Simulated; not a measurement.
The structure is an experimental refinement, used without relaxation.

PbIF: DFT, PBE, PAW with the program's default frozen-core files, scalar-relativistic.

```yaml
crystal:
  lattice:
    - [4.2374, 0.0, 0.0]
    - [0.0, 4.2374, 0.0]
    - [0.0, 0.0, 8.8]
  atoms:
    - { symbol: Pb, position: [0.5, 0.0, 0.16392] }
    - { symbol: Pb, position: [0.0, 0.5, 0.83608] }
    - { symbol: I, position: [0.5, 0.0, 0.66297] }
    - { symbol: I, position: [0.0, 0.5, 0.33703] }
    - { symbol: F, position: [0.0, 0.0, 0.0] }
    - { symbol: F, position: [0.5, 0.5, 0.0] }
kpoints:
  mp_grid: { grid: [5, 5, 3] }
  band_path:
    path:
      - [0.0, 0.0, 0.0]
      - [0.0, 0.5, 0.0]
      - [0.5, 0.5, 0.0]
      - [0.0, 0.0, 0.0]
      - [0.0, 0.0, 0.5]
      - [0.0, 0.5, 0.5]
      - [0.5, 0.5, 0.5]
      - [0.0, 0.0, 0.5]
      - [0.0, 0.5, 0.0]
    npoints: 8
scf:
  occupations: { method: fermi_dirac, width: 0.02 }
hamiltonian:
  xc: pbe
  pseudopotentials: { kind: paw }
output:
  forces: true
  stress: true
  eigenvalues: true
  efg: { contact_densities: true }
  populations: true
  bader: true
  dos: { projected: true, de: 0.2, e_range: [-14, 8] }
```

Output:

```
I, Pb: output.efg is read without spin–orbit coupling, which moves field gradients at and beside such atoms by some per cent and up to a factor of two; PAW files take it under magnetization.noncollinear and magnetization.spin_orbit
Engine: dft
Pseudopotentials: kind: paw
Pseudopotential: Pb, paw, valence charge 14, recommended cutoff 420 eV (normal)
Pseudopotential: I, paw, valence charge 17, recommended cutoff 420 eV (normal)
Pseudopotential: F, paw, valence charge 7, recommended cutoff 420 eV (normal)
Functional definition: PBE
  parameter kappa = 0.804
  parameter beta = 0.06672455060314922
  exchange = pbe_x(kappa = kappa, mu = beta*pi^2/3)
  correlation = pbe_c(beta = beta)
Crystal: 6 atoms, lattice volume = 158.009 Å³
Basis set: ecut = 420 eV, 3053 PW (Γ), exchange–correlation on 60×60×120 points (8 copies of the dense FFT grid, shifted against one another)
Bands: 46, of which v1, the nominal top of the filled ones, is band 38 counted from 1 (37 counted from 0)
Symmetry: 16 space group operations
Space group: P4/nmm (ITA 129), of the structure as read, at distance tolerance 5.4e-5 Å
k-points: 12 of 75
Non-local potential: Pb, projectors of the file, l = 0: 2, l = 1: 2, l = 2: 2, l = 3: 2
Non-local potential: I, projectors of the file, l = 0: 2, l = 1: 2, l = 2: 2, l = 3: 2
Non-local potential: F, projectors of the file, l = 0: 2, l = 1: 2, l = 2: 1
PAW form: soft (Blöchl's): semilocal exchange-correlation on the pseudo side does not see the compensation charge
PAW one-centre angular grid: Pb, 590 points (default); XC on 64 Gauss nodes
PAW one-centre angular grid: I, 590 points (default); XC on 64 Gauss nodes
PAW one-centre angular grid: F, 110 points (default); XC on 64 Gauss nodes
Initial density: superposition of atomic densities (neutral atoms: chi_scale 0, normalization atom), corrected by the library's trained network
Initial wavefunctions: pseudopotential atomic-orbital guess
Functional: x = pbe(κ = 0.804, μ = 0.2195149727645171), c = pbe(β = 0.06672455060314922)
SCF iter   1: F=—  HF=-40458.753381 eV  |F-HF|=—  |Δ(HF+E_count)|=         —  Δρ=1.14e-3  dr2=2.21e-3  ethr=1.77e-3  ⟨swp⟩=9.1  Hψ=2641  notcnv=0
preconditioner: auto → Resta (q_TF=auto, 2.415 Å⁻¹)  ε∞=3.3  [insulator: Δε(μ)=1.917 eV  Ē_g=13.921 eV  σ=0.020 eV  W_gap=1.00  n_scr=38 (ndim 8)  ℏωp=21.3 eV  f_vac=0.026  D(μ)=0.00/eV (n_scr^D=0)  ε∞_Penn≈3.3]
SCF iter   2: F=—  HF=-40458.753534 eV  |F-HF|=—  |Δ(HF+E_count)|=   1.52e-4  Δρ=6.71e-4  dr2=3.81e-4  ethr=2.91e-6  ⟨swp⟩=2.3  Hψ=1189  notcnv=0  defer=22
SCF iter   3: F=—  HF=-40458.754008 eV  |F-HF|=—  |Δ(HF+E_count)|=   4.74e-4  Δρ=3.20e-4  dr2=9.87e-5  ethr=5.02e-7  ⟨swp⟩=2.0  Hψ=866  notcnv=0  defer=22
SCF iter   4: F=—  HF=-40458.754162 eV  |F-HF|=—  |Δ(HF+E_count)|=   1.54e-4  Δρ=1.16e-4  dr2=1.43e-5  ethr=1.30e-7  ⟨swp⟩=2.0  Hψ=866  notcnv=0  defer=22
SCF iter   5: F=—  HF=-40458.754170 eV  |F-HF|=—  |Δ(HF+E_count)|=   7.85e-6  Δρ=2.84e-5  dr2=1.21e-6  ethr=1.89e-8  ⟨swp⟩=2.0  Hψ=866  notcnv=0  defer=22
SCF iter   6: F=—  HF=-40458.754171 eV  |F-HF|=—  |Δ(HF+E_count)|=   1.37e-6  Δρ=8.70e-6  dr2=1.26e-7  ethr=1.59e-9  ⟨swp⟩=2.0  Hψ=722  notcnv=0  defer=22
SCF iter   7: F=-40458.754171 eV  HF=-40458.754171 eV  |F-HF|=2.27e-9  |Δ(HF+E_count)|=   1.77e-7  Δρ=1.86e-6  dr2=6.02e-9  ethr=1.32e-10  ⟨swp⟩=10.7  Hψ=2522  notcnv=0
SCF 1 converged in 7 iterations: F = -40458.754171 eV  dr2 = 6.02e-9
  greatest PAW one-centre occupation: 0.999 electrons in one spin orbital (limit 2), on the I atom at site 3 (counted from 0), in its partial waves of l = 2
NSCF: frozen V_eff on 65 k-points
SCF converged after 7 iterations
Free energy (F): -40458.754171 eV
Harris-Foulkes:  -40458.754171 eV  (|F-HF|=2.27e-9)
Internal energy: -40458.754171 eV  (E = F + TS)
E sigma→0 (E₀):  -40458.754171 eV
Fermi energy:    7.816185 eV
--- Per-component energies (eV) ---
  E_band       = -899.474533
  E_kinetic    = 1362.081619
  E_local      = -7336.993917  (includes V_loc(G=0)·N_el)
  E_nonlocal   = 665.492489
  E_hartree    = 3379.817827
  E_xc         = -858.896430
  E_vxc        = -728.047954  (∫ρ·V_xc dr)
  E_paw        = -30837.086155  (= ΣΔE_a)
  E_vpaw       = -1621.649517  (= ΣTr[D̂ρ^β])
  E_aug_tail   = 0.004232  (compensation charges beyond the density's cutoff)
  E_ewald      = -6833.173836
  E_smearing   = -0.000000  (= −TS)
  E_closure    = 0.000000  (closes the sum)
  Σ components = -40458.754171   (vs F -40458.754171, Δ=0.00e0)
--- Forces (eV/Å), atoms counted from 1 ---
  atom   1  Pb    -0.00000000     0.00000000     0.08578294
  atom   2  Pb    -0.00000000     0.00000000    -0.08578294
  atom   3  I      0.00000000     0.00000000    -0.06135247
  atom   4  I      0.00000000     0.00000000     0.06135247
  atom   5  F     -0.00000000     0.00000000     0.00000000
  atom   6  F     -0.00000000     0.00000000     0.00000000
  max |Σ_I F_I| component: 6.94e-18 eV/Å
--- Stress (GPa, compression-positive) ---
        1.699798       0.000000       0.000000
        0.000000       1.699798       0.000000
        0.000000       0.000000       2.153010
  P = ⅓ Tr σ = 1.8509 GPa (18.509 kbar)
--- PAW observables at the nuclei: V_zz in 10²¹ V/m², potentials from the cell's mean, atoms counted from 1 ---
  atom   1  Pb V_zz =   +11.748522   η = 0.0000   by run symmetry: allowed
            electrostatic potential = -17476.800157 V   contact ρ = 16532841.175633 e/Å³
  atom   2  Pb V_zz =   +11.748522   η = 0.0000   by run symmetry: allowed
            electrostatic potential = -17476.800157 V   contact ρ = 16532841.175633 e/Å³
  atom   3  I  V_zz =   -10.907396   η = 0.0000   by run symmetry: allowed
            electrostatic potential = -8890.097400 V   contact ρ = 1603931.783566 e/Å³
  atom   4  I  V_zz =   -10.907396   η = 0.0000   by run symmetry: allowed
            electrostatic potential = -8890.097400 V   contact ρ = 1603931.783566 e/Å³
  atom   5  F  V_zz =    -0.336353   η = 0.0000   by run symmetry: allowed
            electrostatic potential = -740.656900 V   contact ρ = 3128.899921 e/Å³
  atom   6  F  V_zz =    -0.336353   η = 0.0000   by run symmetry: allowed
            electrostatic potential = -740.656900 V   contact ρ = 3128.899921 e/Å³
--- Band table (eV; the first three rows and the last of 12) ---
  k-point 0: bands = ["-36.7883", "-36.7881", "-36.7869", "-36.7868", "-36.7598", "-36.7598", "-36.7593", "-36.7593", "-36.7503", "-36.7502", "-15.7512", "-15.4168", "-9.3083", "-9.3022", "-9.3022", "-9.2850", "-9.2829", "-9.2567", "-9.2567", "-9.2361", "-9.2220", "-9.1596", "-4.9917", "-4.6827", "-0.4525", "0.3871", "2.0734", "2.0734", "3.1472", "3.3653", "3.3653", "4.0808", "5.3300", "5.7933", "5.7933", "6.1015", "6.1015", "6.6273", "9.1193", "10.3473", "12.0722", "12.0722", "12.3151", "12.3151", "12.5445", "13.6092"]
  k-point 1: bands = ["-36.7883", "-36.7881", "-36.7869", "-36.7868", "-36.7598", "-36.7598", "-36.7593", "-36.7593", "-36.7503", "-36.7502", "-15.7512", "-15.4168", "-9.3081", "-9.3021", "-9.3021", "-9.2852", "-9.2829", "-9.2568", "-9.2568", "-9.2361", "-9.2220", "-9.1596", "-5.0177", "-4.6516", "-0.4768", "0.4006", "2.0759", "2.0759", "3.1470", "3.3647", "3.3647", "4.1213", "5.2402", "5.6766", "5.6766", "6.2342", "6.2342", "6.8503", "8.7820", "10.3160", "11.8929", "11.8929", "12.4621", "12.4621", "12.6486", "13.4216"]
  k-point 2: bands = ["-36.7884", "-36.7882", "-36.7868", "-36.7867", "-36.7598", "-36.7597", "-36.7594", "-36.7593", "-36.7503", "-36.7501", "-15.7174", "-15.4468", "-9.3068", "-9.2984", "-9.2920", "-9.2865", "-9.2671", "-9.2652", "-9.2473", "-9.2351", "-9.2273", "-9.1553", "-4.8424", "-4.5679", "-0.6411", "0.0716", "2.1334", "2.2012", "2.9851", "3.2442", "3.4128", "3.8039", "4.7155", "5.7315", "5.9549", "6.2482", "6.4349", "6.5339", "9.8680", "10.6851", "11.0642", "11.6330", "11.8591", "12.0245", "13.6356", "14.2595"]
  k-point 11: bands = ["-36.7885", "-36.7884", "-36.7861", "-36.7861", "-36.7599", "-36.7599", "-36.7594", "-36.7593", "-36.7500", "-36.7500", "-15.5866", "-15.5547", "-9.2876", "-9.2845", "-9.2641", "-9.2618", "-9.2609", "-9.2591", "-9.2413", "-9.2206", "-9.2019", "-9.1739", "-4.2417", "-4.1958", "-0.8262", "-0.7371", "2.0805", "2.2699", "3.0409", "3.3677", "3.4446", "3.5724", "4.3770", "4.7293", "4.8952", "5.0929", "5.8412", "6.0820", "9.6770", "10.5064", "10.6703", "11.3456", "11.6202", "11.9605", "15.0293", "15.7996"]
--- Löwdin populations: 6 sites ---
  site symbol       q [e]
     0     Pb     13.1878
     1     Pb     13.1878
     2      I     17.2026
     3      I     17.2026
     4      F      7.5276
     5      F      7.5276
  spilling = 0.002157 (of n_electrons = 76.000000)
--- Bader charges: 6 sites ---
  site symbol  charge [e]  shift [e]
     0     Pb      1.3063     0.0000
     1     Pb      1.3063     0.0000
     2      I     -0.5224     0.0000
     3      I     -0.5224     0.0000
     4      F     -0.7839     0.0000
     5      F     -0.7839     0.0000
  estimated error of the sums over rays = 2.8e-4 e
```

populations.tsv:

```
# site	symbol	l	j	q
# orbitals = lowdin
# n_electrons = 76.000000
# spilling = 0.002157
0	Pb	0_6S	-	1.965587
0	Pb	1_6P	-	1.223882
0	Pb	2_5D	-	9.998315
1	Pb	0_6S	-	1.965587
1	Pb	1_6P	-	1.223882
1	Pb	2_5D	-	9.998315
2	I	0_5S	-	1.922322
2	I	1_5P	-	5.280915
2	I	2_4D	-	9.999397
3	I	0_5S	-	1.922322
3	I	1_5P	-	5.280915
3	I	2_4D	-	9.999397
4	F	0_2S	-	1.920526
4	F	1_2P	-	5.607072
5	F	0_2S	-	1.920526
5	F	1_2P	-	5.607072
```

bader_charges.tsv:

```
# site	symbol	x_ang	y_ang	z_ang	partial_charge_e	electrons	volume_ang3	relative_density_drop	shared_charge_e	partial_wave_shift_e
# quadrature_error_electrons = 2.8e-4
0	Pb	2.1187	0.0000	1.4425	1.30632	80.69368	22.88	-	1.30632	0.00000
1	Pb	0.0000	2.1187	7.3575	1.30632	80.69368	22.88	-	1.30632	0.00000
2	I	2.1187	0.0000	5.8341	-0.52242	53.52242	42.57	-	-0.52242	0.00000
3	I	0.0000	2.1187	2.9659	-0.52241	53.52241	42.57	-	-0.52241	0.00000
4	F	0.0000	0.0000	0.0000	-0.78391	9.78391	13.55	-	-0.78391	0.00000
5	F	2.1187	2.1187	0.0000	-0.78390	9.78390	13.55	-	-0.78390	0.00000
```

The run behind this (6 atoms in its input) took 42 s of wall time on 2 threads (processor not recorded). The program was a development build.
